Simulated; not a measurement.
# Polymorphs of Zn

Method: DFT PBEsol, scalar-relativistic, plane waves, PAW. All cells share a 420 eV cutoff and Γ-centred k meshes spaced at most 0.3 Å⁻¹ (0.19 for metals, 2π included).

These are static lattice energies at zero pressure. Only the structures computed here compete, so a lower one can exist. For metals, differences of a few meV/atom aren't resolved. No run is spin-polarised.

```tsv
#	started from	space group	atoms	V (Å³/atom)	ΔE (meV/atom)	gap on mesh (eV)
1	database cell	P6_3/mmc (No. 194)	2	14.3	0	0.00
2	samarium (9R) type	R-3m (No. 166)	3	14.3	8	0.00
3	dhcp type	P6_3/mmc (No. 194)	4	14.3	10	0.00
4	database cell	Fm-3m (No. 225)	1	14.1	28	0.00
5	alpha-gallium type, changed	I4/mmm (No. 139)	1	14.5	28	0.00
6	beta-tungsten (A15) type	Pm-3n (No. 223)	8	14.3	38	0.00
7	database cell	Im-3m (No. 229)	1	14.3	95	0.00
8	black phosphorus type, changed	Fmmm (No. 69)	2	15.4	98	0.00
9	trigonal selenium type, changed	R-3m (No. 166)	1	14.4	98	0.00
10	omega type	P6/mmm (No. 191)	3	14.5	111	0.00
11	simple hexagonal type	P6/mmm (No. 191)	1	16.2	149	0.00
12	alpha-boron type, changed	R-3m (No. 166)	12	16.6	196	0.00
13	beta-tin type	I4_1/amd (No. 141)	2	16.1	230	0.00
14	simple cubic type	Pm-3m (No. 221)	1	16.9	291	0.00
15	graphite type, changed	P6_3/mmc (No. 194)	4	18.5	403	0.00
16	lonsdaleite type, changed	P6/mmm (No. 191)	2	19.9	412	0.00
17	diamond type	Fd-3m (No. 227)	2	22.6	612	0.00
```

The lowest structure: Space group P6_3/mmc (No. 194), hexagonal, a = 2.590 Å, c = 4.914 Å. Zn has 6 Zn at 2.59 Å and 6 Zn at 2.88 Å.

```xyz
2
Lattice="2.5899 0.0000 0.0000 -1.2949 2.2429 0.0000 0.0000 0.0000 4.9135" Properties=species:S:1:pos:R:3 pbc="T T T"
Zn    0.0000    1.4953    1.2284
Zn    1.2949    0.7476    3.6852
```

The second: Space group R-3m (No. 166), trigonal, a = 2.590 Å, c = 22.152 Å. Around Zn on Wyckoff site a (1 atom of the primitive cell) lie 6 Zn at 2.59 Å and 6 Zn at 2.89 Å; Zn on Wyckoff site c (2 atoms of the primitive cell) has 6 Zn at 2.59 Å and 6 Zn at 2.86–2.89 Å.

Cost: 24 of the runs behind this (PBEsol cell relaxation) took 6.1 s to 23 min of wall time each (median 94 s), on 1 to 2 threads of Intel Xeon 6975P-C (Granite Rapids), where recorded. Some hosts were shared, and the program was a development build.
